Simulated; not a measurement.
# Mg2Ge (Fm-3m) in the unnamed code: further runs

The runs below take Mg2Ge through band structure, with HSE06, HSE03, HSEsol.

All numbers are computed with the unnamed code; they aren't measurements. Logs are shortened: lines on timing, memory, paths and dates and some standing lists are left out, and cuts for length are marked.

### Step 1. The crystal as given

It takes space group Fm-3m (No. 225, cubic). Conventional cell: a = 6.378 Å, b = 6.378 Å, c = 6.378 Å, α = 90.00°, β = 90.00°, γ = 90.00°. Ge (site symmetry m-3m) has 8 Mg at 2.76 Å as nearest neighbours. Mg (site symmetry -43m) is surrounded by 4 Ge at 2.76 Å.

### Step 2. Band structure, HSE06

input

```
crystal:
  lattice:
    - [0.0, 3.189, 3.189]
    - [3.189, 0.0, 3.189]
    - [3.189, 3.189, 0.0]
  atoms:
    - { symbol: Ge, position: [0.0, 0.0, 0.0] }
    - { symbol: Mg, position: [0.75, 0.75, 0.75] }
    - { symbol: Mg, position: [0.25, 0.25, 0.25] }
hamiltonian:
  xc: hse06
  pseudopotentials: { kind: paw }
kpoints:
  mp_grid: { grid: [4, 4, 4] }
  band_path:
    path:
      - [[0.0, 0.0, 0.0], [0.5, 0.0, 0.5], [0.5, 0.25, 0.75], [0.375, 0.375, 0.75], [0.0, 0.0, 0.0], [0.5, 0.5, 0.5], [0.625, 0.25, 0.625], [0.5, 0.25, 0.75], [0.5, 0.5, 0.5], [0.375, 0.375, 0.75]]
      - [[0.625, 0.25, 0.625], [0.5, 0.0, 0.5]]
    npoints: 4
scf:
  occupations: { method: fermi_dirac, width: 0.05 }
  n_extra_bands: 7
output:
  forces: true
  stress: true
  eigenvalues: true
  fatbands: false
```

Potentials or basis: unnamed-code PAW.

Output:

```text
Warning: output.stress: scf.convergence.dr2_threshold = 1e-7 eV (the SCF's general default) is looser than the 3e-10 eV advised for a printed stress (1e-10 eV for each atom of the cell: 3). What an SCF threshold leaves in a stress goes as its square root, and in the free energy as the threshold itself, and one threshold admits the most on a small cell: of the crystals measured, under no hybrid functional and no lock of the moments, on runs that ended without the residual-converged pass, on stresses that held no estimate of that error, the worst erred by over 100 MPa in a component at 1e-7 eV an atom and by under 5 at 1e-10. Set scf.convergence.dr2_threshold to 3e-10 eV or tighter. The threshold is an SCF's pass mark: one that does not reach it within its budget of iterations ends unconverged, or closes short of it on a stop that the run arms, and scf.convergence.dr2_threshold's page says what that costs each kind of run
Warning: output.stress: scf.exx.energy_threshold = 1e-6 eV is looser than the 3e-8 eV advised for a stress under a hybrid functional (1e-8 eV for each atom of the cell: 3). Every SCF of the exchange loop can meet its threshold on dr2 while the loop round them stops early: no threshold on dr2 bounds what that leaves in the stress. Set scf.exx.energy_threshold to 3e-8 eV or tighter. The threshold is the loop's pass mark: a loop that does not reach it within its budget of cycles ends unconverged, and scf.exx.energy_threshold's page has the law
scf.n_extra_bands = 7 over 17 filled bands (N_el = 34.0): the run solves 24 bands
GPUs: using 1 of 1 available (devices: 1).
Engine: dft, x86_64-unknown-linux-gnu
Pseudopotentials: kind: paw
Pseudopotential: Ge, paw, valence charge 14, recommended cutoff 420 eV (normal), Ge.paw
Pseudopotential: Mg, paw, valence charge 10, recommended cutoff 420 eV (normal), Mg.paw
Functional definition: HSE06
  parameter a = 0.25
  parameter omega = 0.11/bohr
  exchange = pbe_x - a*pbe_x_sr(omega) + a*exact_x_sr(omega)
  correlation = pbe_c
device memory: the entry about to start is reckoned to put 0.8 GiB on a device that reports 73.5 GiB free (of which the cap on the GPU budget leaves the run 18.0 GiB)
GPU FFT provider: cuFFT
GPU libraries: cuBLAS 13.8.2, cuFFT 12.4.0, cuSOLVER 12.3.4
Crystal: 3 atoms, lattice volume = 64.862 Å³
Basis set: ecut = 420 eV, 1243 PW (Γ), exchange–correlation on 64×64×64 points (8 copies of the dense FFT grid, shifted against one another)
Bands: 24, of which v1, the nominal top of the filled ones, is band 17 counted from 1 (16 counted from 0)
Symmetry: 48 space group operations
Space group: Fm-3m (ITA 225), of the structure as read, at distance tolerance 4.0e-5 Å
k-points: 8 of 64
Non-local potential: Ge, projectors of the file, l = 0: 2, l = 1: 2, l = 2: 3, l = 3: 1
Non-local potential: Mg, projectors of the file, l = 0: 3, l = 1: 2, l = 2: 1
PAW form: soft (Blöchl's): semilocal exchange-correlation on the pseudo side does not see the compensation charge
PAW frozen core: Ge, regenerated for the run's functional, and the local potential with it (the file was generated under x = pbe(κ = 0.804, μ = 0.2195149727645171), c = pbe(β = 0.06672455060314922))
PAW frozen core: Mg, regenerated for the run's functional, and the local potential with it (the file was generated under x = pbe(κ = 0.804, μ = 0.2195149727645171), c = pbe(β = 0.06672455060314922))
PAW one-centre angular grid: Ge, 590 points (default); XC on 64 Gauss nodes
PAW one-centre angular grid: Mg, 110 points (default); XC on 96 Gauss nodes
Initial density: superposition of atomic densities (neutral atoms: chi_scale 0, normalization atom), corrected by the library's trained network
Initial wavefunctions: pseudopotential atomic-orbital guess
GPU buffer pool allocated for 32768 grid points (all kernels)
GPU transforms: local potential and band sums: pruned to the plane-wave sphere, on 30×32×32
Functional: x = pbe(κ = 0.804, μ = 0.2195149727645171), c = pbe(β = 0.06672455060314922), warm-up for x = pbe(κ = 0.804, μ = 0.2195149727645171) + 0.25 (exact − pbe) at short range (hse, ω = 0.20786987370883472 Å⁻¹), c = pbe(β = 0.06672455060314922); HSE06 as pw.x's `hse` composes it (authors' and Libxc's form: `xc: wpbeh`)
SCF iter   1: F=—  HF=-8143.237192 eV  |F-HF|=—  |Δ(HF+E_count)|=         —  Δρ=3.15e-3  dr2=1.80e-2  ethr=1.77e-3  ⟨swp⟩=10.8  Hψ=876  notcnv=0
preconditioner: auto → Kerker (q_TF=auto, 2.450 Å⁻¹)  [metal: Δε(μ)=0.068 eV  Ē_g=9.101 eV  σ=0.050 eV  W_gap=0.33  n_scr=14 (ndim 8)  ℏωp=13.0 eV  f_vac=0.038  D(μ)=0.84/eV (n_scr^D=0)]
SCF iter   2: F=—  HF=-8143.234734 eV  |F-HF|=—  |Δ(HF+E_count)|=   2.46e-3  Δρ=2.08e-3  dr2=8.01e-3  ethr=5.29e-5  ⟨swp⟩=5.2  Hψ=426  notcnv=0  defer=2
iter 3 solved again at ethr=1.75e-6 eV; its pass at ethr=2.35e-5 eV (dr2=5.94e-4 eV) is discarded
SCF iter   3: F=—  HF=-8143.233576 eV  |F-HF|=—  |Δ(HF+E_count)|=   1.16e-3  Δρ=8.22e-4  dr2=5.97e-4  ethr=1.75e-6  ⟨swp⟩=2.0  Hψ=743  notcnv=0
SCF iter   4: F=—  HF=-8143.233454 eV  |F-HF|=—  |Δ(HF+E_count)|=   1.22e-4  Δρ=4.14e-4  dr2=2.04e-4  ethr=1.75e-6  ⟨swp⟩=3.0  Hψ=402  notcnv=0
[... 17 lines left out ...]
Frozen-core exchange: fock
iter 1 solved again at ethr=4.07e-5 eV; its pass at ethr=1.00e-1 eV (dr2=1.38e-2 eV) is discarded
SCF iter   1: F=—  HF=-8144.820730 eV  |F-HF|=—  |Δ(HF+E_count)|=         —  Δρ=7.93e-3  dr2=1.94e-2  ethr=4.07e-5  ⟨swp⟩=4.1  Hψ=1026  notcnv=0
preconditioner: auto → none  [insulator: Δε(μ)=0.498 eV  Ē_g=10.294 eV  σ=0.050 eV  W_gap=0.99  n_scr=14 (ndim 8)  ℏωp=13.0 eV  f_vac=0.028  D(μ)=0.03/eV (n_scr^D=0)]
SCF iter   2: F=—  HF=-8144.806663 eV  |F-HF|=—  |Δ(HF+E_count)|=   1.41e-2  Δρ=2.11e-3  dr2=1.75e-3  ethr=4.07e-5  ⟨swp⟩=3.2  Hψ=505  notcnv=0
SCF iter   3: F=—  HF=-8144.812838 eV  |F-HF|=—  |Δ(HF+E_count)|=   6.18e-3  Δρ=1.71e-3  dr2=6.15e-4  ethr=3.56e-6  ⟨swp⟩=4.1  Hψ=461  notcnv=0
SCF iter   4: F=—  HF=-8144.812724 eV  |F-HF|=—  |Δ(HF+E_count)|=   1.15e-4  Δρ=6.45e-4  dr2=1.17e-4  ethr=1.73e-6  ⟨swp⟩=3.0  Hψ=371  notcnv=0
SCF iter   5: F=—  HF=-8144.812724 eV  |F-HF|=—  |Δ(HF+E_count)|=   2.46e-7  Δρ=4.63e-5  dr2=1.02e-5  ethr=2.68e-7  ⟨swp⟩=2.0  Hψ=329  notcnv=0
SCF iter   6: F=-8144.812807 eV  HF=-8144.812812 eV  |F-HF|=4.91e-6  |Δ(HF+E_count)|=   8.81e-5  Δρ=7.11e-5  dr2=4.36e-6  ethr=3.80e-9  ⟨swp⟩=4.4  Hψ=684  notcnv=0
SCF 2 stopped early in 6 iterations: F = -8144.812807 eV  dr2 = 4.36e-6
hybrid outer 1: dexx = +7.132e-3 eV, tail = 7.25e-5 eV
GPU FFT provider: cuFFT
GPU libraries: cuBLAS 13.8.2, cuFFT 12.4.0, cuSOLVER 12.3.4
GPU buffer pool allocated for 32768 grid points (all kernels)
GPU transforms: local potential and band sums: pruned to the plane-wave sphere, on 30×32×32
Exchange kernel: α = 0.2500, screened, ω = 0.2079 Å⁻¹, Wigner–Seitz truncation, v(0) = 1039.1372 eV·Å³, q-mesh 4×4×4, nearest image of the exchange supercell L = 18.04 Å, pair-density grid 18×18×18, without the augmentation charges, whose exchange is taken in its separable form by FFT convolution over the k-point mesh (sized by the pseudopotential files, 25×25×25 at the most), smooth part of the exact exchange by density-matrix convolution in up to 1.54 GiB of GPU memory as planned if the GPU has room (build and FFT work areas not counted)
Frozen-core exchange: fock
SCF iter   1: F=—  HF=-8144.812866 eV  |F-HF|=—  |Δ(HF+E_count)|=         —  Δρ=6.31e-5  dr2=2.22e-6  ethr=1.07e-6  ⟨swp⟩=2.5  Hψ=388  notcnv=0
preconditioner: auto → none  [insulator: Δε(μ)=0.521 eV  Ē_g=10.286 eV  σ=0.050 eV  W_gap=0.99  n_scr=14 (ndim 8)  ℏωp=13.0 eV  f_vac=0.030  D(μ)=0.02/eV (n_scr^D=0)]
SCF iter   2: F=—  HF=-8144.812865 eV  |F-HF|=—  |Δ(HF+E_count)|=   9.94e-7  Δρ=9.18e-6  dr2=7.28e-8  ethr=6.36e-9  ⟨swp⟩=3.9  Hψ=479  notcnv=0
SCF iter   3: F=—  HF=-8144.812866 eV  |F-HF|=—  |Δ(HF+E_count)|=   3.80e-7  Δρ=5.91e-6  dr2=2.11e-8  ethr=4.80e-11  ⟨swp⟩=4.5  Hψ=657  notcnv=0
SCF iter   4: F=-8144.812866 eV  HF=-8144.812866 eV  |F-HF|=3.97e-10  |Δ(HF+E_count)|=   7.44e-9  Δρ=1.03e-6  dr2=7.73e-10  ethr=4.80e-11  ⟨swp⟩=3.1  Hψ=399  notcnv=0
SCF 3 converged in 4 iterations: F = -8144.812866 eV  dr2 = 7.73e-10
  Residual-converged pass: ⟨swp⟩=2.6  Hψ=332  notcnv=0  max |occ|·‖R‖ = 2.2e-6 eV (tolerance 2.4e-6 eV)  dr2=7.64e-10  dr2_onsite=3.97e-10  max |Δocc| = 5.9e-14
hybrid outer 2: dexx = +3.595e-7 eV, tail = 2.96e-8 eV, Δε = 9.07e-3 eV (about 3.82e-4 eV left of the loop's levels)
device memory: the entry about to start is reckoned to put 0.5 GiB on a device that reports 69.2 GiB free (of which the cap on the GPU budget leaves the run 18.0 GiB)
NSCF: frozen V_eff on 42 k-points, pencils in batches of 32, up to order 108
hybrid SCF converged: 2 outer / 10 inner (+10 warm-up), last move |dexx| = 3.60e-7 eV, tail = 2.96e-8 eV
Stability not checked: this state was not tested for a lower state beside it, because the functional holds exact exchange (a hybrid, or Hartree-Fock), whose exchange loop this test does not read (fock_operator; see scf.lower_state_search)
Free energy (F): -8144.812866 eV
Frozen-core exchange: fock
Harris-Foulkes:  -8144.812866 eV  (|F-HF|=3.97e-10)
Internal energy: -8144.812546 eV  (E = F + TS)
E sigma→0 (E₀):  -8144.812706 eV
Entropy (-TS):   -0.000319 eV (-0.106 meV/atom)
Fermi energy:    6.938486 eV
--- Per-component energies (eV) ---
  E_band       = -955.933540
  E_kinetic    = 263.069930
  E_local      = -5740.227753  (includes V_loc(G=0)·N_el)
  E_nonlocal   = 609.143769
  E_hartree    = 2266.445413
  E_xc         = -108.843334
  E_vxc        = -113.106034  (∫ρ·V_xc dr)
  E_exx        = -156.834457  (= α·E_x^exact, valence–valence)
  E_paw        = -2474.600753  (= ΣΔE_a)
  E_vpaw       = -194.037027  (= ΣTr[D̂ρ^β])
  E_aug_tail   = 0.000325  (compensation charges beyond the density's cutoff)
  E_ewald      = -2802.530551
  E_core_change = -0.435136  (= ΣΔE_core)
  E_smearing   = -0.000319  (= −TS)
  E_closure    = 0.000001  (closes the sum)
  Σ components = -8144.812866   (vs F -8144.812866, Δ=0.00e0)
--- Forces (eV/Å), atoms counted from 1 ---
  atom   1  Ge    -0.00000000     0.00000000     0.00000000
  atom   2  Mg    -0.00000000    -0.00000000     0.00000000
  atom   3  Mg     0.00000000     0.00000000     0.00000000
  max |Σ_I F_I| component: 2.31e-17 eV/Å
--- Stress (GPa, compression-positive) ---
       -0.024335       0.000000      -0.000000
       -0.000000      -0.024335       0.000000
       -0.000000       0.000000      -0.024335
  P = ⅓ Tr σ = -0.0243 GPa (-0.243 kbar)
--- Band table (eV; the first three rows and the last of 8) ---
  k-point 0: bands = ["-74.7534", "-74.7503", "-39.6488", "-39.6488", "-39.6488", "-39.6355", "-39.6355", "-39.6355", "-19.9883", "-19.9883", "-19.9883", "-19.9747", "-19.9747", "-4.1455", "6.6785", "6.6785", "6.6785", "8.4343", "10.0690", "10.0690", "10.0690", "13.5119", "13.5119", "13.8266"]
  k-point 1: bands = ["-74.7530", "-74.7507", "-39.6473", "-39.6469", "-39.6469", "-39.6378", "-39.6375", "-39.6375", "-19.9884", "-19.9879", "-19.9879", "-19.9745", "-19.9745", "-3.5795", "3.4344", "6.1952", "6.1952", "8.7088", "10.5294", "10.5294", "12.2286", "12.6650", "12.6650", "13.4179"]
  k-point 2: bands = ["-74.7518", "-74.7518", "-39.6432", "-39.6427", "-39.6425", "-39.6425", "-39.6422", "-39.6422", "-19.9883", "-19.9874", "-19.9874", "-19.9744", "-19.9744", "-2.7109", "1.3005", "5.8688", "5.8688", "8.2976", "9.9861", "9.9861", "12.2053", "15.6872", "15.6872", "16.1478"]
  k-point 7: bands = ["-74.7518", "-74.7518", "-39.6523", "-39.6521", "-39.6426", "-39.6426", "-39.6334", "-39.6332", "-19.9880", "-19.9880", "-19.9864", "-19.9748", "-19.9740", "-2.1345", "2.6405", "2.6405", "3.7305", "9.9646", "11.1202", "11.1524", "11.1524", "16.1400", "16.1400", "17.2066"]
```

Run time: 20 s. Hardware: 1 × NVIDIA H100 80GB HBM3 with 2 threads of AMD EPYC 7R13 (Zen 3), shared host; peak memory 1.7 GiB.

Results:

```yaml
Free_energy: -8144.8129 eV
Pressure: 0.0 GPa
Band_gap_on_the_k_mesh: 0.52 eV, indirect (least direct gap 1.76 eV)
Band_gap_along_the_path: 0.52 eV, indirect (least direct gap 1.76 eV)
```

Levels at the corners of the path, in eV from the valence-band top:
| point | band 13 | band 14 | band 15 | band 16 | band 17 | band 18 | band 19 | band 20 | band 21 | band 22 |
| --- | --- | --- | --- | --- | --- | --- | --- | --- | --- | --- |
| Γ | -26.65 | -10.82 | 0.00 | 0.00 | 0.00 | 1.76 | 3.39 | 3.39 | 3.39 | 6.83 |
| X | -26.65 | -8.85 | -5.01 | -2.23 | -2.23 | 0.52 | 1.03 | 8.88 | 8.88 | 9.80 |
| W | -26.65 | -8.81 | -4.04 | -4.04 | -2.95 | 3.29 | 4.44 | 4.47 | 4.47 | 9.46 |
| K | -26.65 | -8.88 | -4.51 | -3.85 | -1.85 | 1.16 | 3.74 | 6.87 | 6.93 | 7.21 |
| Γ | -26.65 | -10.82 | 0.00 | 0.00 | 0.00 | 1.76 | 3.39 | 3.39 | 3.39 | 6.83 |
| L | -26.65 | -9.39 | -5.38 | -0.81 | -0.81 | 1.62 | 3.31 | 3.31 | 5.53 | 9.01 |
| U | -26.65 | -8.88 | -4.51 | -3.85 | -1.85 | 1.16 | 3.74 | 6.87 | 6.93 | 7.21 |
| W | -26.65 | -8.81 | -4.04 | -4.04 | -2.95 | 3.29 | 4.44 | 4.47 | 4.47 | 9.46 |
| L | -26.65 | -9.39 | -5.38 | -0.81 | -0.81 | 1.62 | 3.31 | 3.31 | 5.53 | 9.01 |
| K | -26.65 | -8.88 | -4.51 | -3.85 | -1.85 | 1.16 | 3.74 | 6.87 | 6.93 | 7.21 |
| U | -26.65 | -8.88 | -4.51 | -3.85 | -1.85 | 1.16 | 3.74 | 6.87 | 6.93 | 7.21 |
| X | -26.65 | -8.85 | -5.01 | -2.23 | -2.23 | 0.52 | 1.03 | 8.88 | 8.88 | 9.80 |

Caveat: the k mesh is coarse (spacing up to 0.43 Å⁻¹), so the values aren't converged, least of all with exact exchange; the PAW data sets come from PBE, with cores solved anew for the run's functional, which leaves a small shift of forces and pressure; the thresholds are loose for stress.

(Part 1 of 2 ends here.)
